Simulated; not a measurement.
Quadrupolar parameters in Ba3MgTa2O9

The cell is a COD entry whose atoms were relaxed with PBE, the cell held.

Space group P-3m1 (No. 164); a = 5.7738, c = 7.0938 Å, γ = 120.00°.

| site | Wyckoff | site symmetry | x | y | z |
| --- | --- | --- | --- | --- | --- |
| Ba1 | 2d | 3m. | 0.3333 | 0.6667 | 0.6636 |
| Ba3 | 1a | -3m. | 0.0000 | 0.0000 | 0.0000 |
| Mg | 1b | -3m. | 0.0000 | 0.0000 | 0.5000 |
| Ta | 2d | 3m. | 0.3333 | 0.6667 | 0.1774 |
| O7 | 3e | .2/m. | 0.5000 | 0.0000 | 0.0000 |
| O10 | 6i | .m. | 0.1711 | 0.3422 | 0.3257 |

One atom of each set is listed.

Level of theory: DFT, PBE, plane waves and PAW, scalar-relativistic, 420 eV cutoff, Γ-centred 5×5×4 k-points, Fermi–Dirac smearing 0.02 eV.

C_Q = eQV_zz/h, which is 24.18 MHz for Q = 1 b and V_zz = 10²¹ V/m²; η = (V_xx − V_yy)/V_zz.

137Ba: I = 3/2, Q = 236.0 mb; ²⁵Mg: I = 5/2, Q = 199.4 mb; ¹⁸¹Ta: I = 7/2, Q = 3170 mb; 17O: I = 5/2, Q = -25.58 mb. Nuclear quadrupole moments: year-2017 set (Pyykkö).

Q: What field gradients does the calculation give at each kind of site?

A: 

```csv
site,atoms,first shell,V_zz (10²¹ V/m²),η,C_Q (MHz)
Ba1,2,12 O at 2.89–2.91 Å,0.78,0.00,4.45
Ba3,1,12 O at 2.87–2.89 Å,-1.07,0.00,-6.12
Mg,1,6 O at 2.11 Å,-0.13,0.00,-0.644
Ta,2,6 O at 1.93–2.09 Å,3.21,0.00,246
O7,3,"2 Ta at 2.09 Å, angle 180°; also 4 Ba at 2.89–2.91 Å",2.17,0.03,-1.34
O10,6,"1 Ta at 1.93 Å, 1 Mg at 2.11 Å, angle 177°; also 4 Ba at 2.87–2.89 Å",0.43,0.65,-0.265
```

An axis of threefold or higher order runs through Ba1, Ba3, Mg and Ta, so V_zz lies along it and η is zero.

Without spin–orbit coupling the gradients at and beside Ta can be off by some per cent, at some sites by more. With these PAW files V_zz is typically within 2 to 3 % of all-electron values, but misses above 10 % occur on Ta.

Time and hardware: the run behind this (15 atoms in its input) needed 74 s on one thread of Arm Neoverse V2. The command was `dft run input.yaml --threads 1 --pin off --max-ram 2560MiB --backend cpu --events-out ev --progress --plain --runs-dir out`. The host was shared with other jobs. The program was a development build.
